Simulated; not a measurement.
# LaSe under changes of volume

One of the cells (27.818 Å³/atom); the others are scaled copies at fixed shape and fractional positions:

```
La Se
1.0
     0.00000    3.03000    3.03000
     3.03000    0.00000    3.03000
     3.03000    3.03000    0.00000
La Se
1 1
Direct
  0.00000 0.00000 0.00000
  0.50000 0.50000 0.50000
```

```yaml
Program: an electronic-structure code
Functional: PBE
Potentials_or_basis: PseudoDojo stringent (PBE files)
Cutoff: 1497 eV
Density_cutoff: 5987 eV
k_mesh: 8 × 8 × 8
Occupations: fermi-dirac, width 0.05 eV
Spin: no spin polarisation
```

```tsv
volume (Å³/atom)	energy over the lowest point (meV/atom)	pressure (GPa)
26.149	46.16	7.0
26.705	?	?
27.262	11.30	3.2
27.818	3.01	1.6
28.374	0.00	0.2
28.931	1.71	-1.1
29.487	7.66	-2.3
```

Q: What does the run at 26.705 Å³/atom give?

A: Energy over the lowest point 25.45 meV/atom; pressure 5.0 GPa.

Worked out: A Birch-Murnaghan fit of order 3 (a polynomial in V^(-2/3)) to the other rows has its minimum at 28.44 Å³/atom with B0 = V·E''(V) = 69 GPa and B' = 4.5. It gives 25.47 meV/atom at 26.705 Å³/atom, against the run's 25.45, and -dE/dV = 5.0 GPa, against 5.0.

Energies are extrapolated to zero smearing.

Time and hardware: 7 timed runs behind this (PBE single point; inputs of 2 atoms) took 6.1 to 11 s of wall time each (median 9 s), on 2 threads of Arm Neoverse V1. Launch command: `dft run input.yaml --threads 2 --pin off --max-ram 5120MiB --backend cpu --events-out ev --progress --plain --runs-dir out`. The hosts were shared, so the times are rough. The program was a development build.
